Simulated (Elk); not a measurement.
## Doping ZrRh through the nuclear charge of Zr

Fractional nuclear charges stand for the mean of neighbouring elements (the virtual-crystal approximation); no such atom exists.

The cell is held:

```
cell (Å)
  3.2550 0.0000 0.0000
  0.0000 3.2550 0.0000
  0.0000 0.0000 3.2550
atom  nuclear charge  fractional position
  1  40.00  0.5000 0.5000 0.5000
  2  45.00  0.0000 0.0000 0.0000
```

The cell is entry 1523941 of the Crystallography Open Database, unrelaxed.

All numbers are LDA results (scalar-relativistic) from Elk 11.2.3 (with local patches), with a Γ-centred 10×10×10 k mesh, Fermi–Dirac smearing of 0.054 eV, R·Kmax = 7.5, lmax = 8, sphere radii Zr 2.53, Rh 2.53 bohr, no spin polarisation. Methods: all-electron APW+lo with Dirac cores.

Elk's basis wasn't converged run by run.

Atom 1 changes charge, and the electrons follow. A fractional atom takes the basis of the next heavier element. The Rh 3d5/2 level counts as depth below the Fermi level (valence top where gapped). N(EF) comes from the interpolated density of states, gaps from the mesh and a band path.

```csv
charges,gap (eV),"N(EF), interpolated DOS (states/eV/atom)","sphere electrons − Z, atom 1",interstitial electrons,Rh 3d5/2 (eV)
39.50 (Y–Zr),0.00,0.60,-2.110,3.034,294.81
39.80 (Y–Zr),0.00,0.83,-2.143,3.091,295.00
39.90 (Y–Zr),0.00,0.92,-2.149,3.105,295.04
40.00 (Zr),0.00,1.03,-2.154,?,295.07
40.20 (Zr–Nb),0.00,1.22,-2.159,3.142,295.09
host + 0.20 e on a uniform background,0.00,1.14,-2.081,3.185,295.07
```

(1) Give the missing entry: row "40.00 (Zr)", column "interstitial electrons".

(2) Test the rigid-band picture on the row 39.90 (Y–Zr).

Answers

(1) 3.118.

(2) It removes 0.10 electrons a cell. With a mean N(EF) of 1.95 states/eV a cell, rigid bands would move the Fermi level by -0.05 eV. The Rh 3d5/2 level deepens by -0.03 eV. The two needn't agree, since the added charge also shifts the potential at the watched atom.

Timing: 5 timed runs behind this (inputs of 2 atoms) took 34 to 36 s of wall time each (median 35 s), on one thread of Arm Neoverse N1. Launch command: `OMP_NUM_THREADS=1 elk`. The machines were shared, so the times are rough.
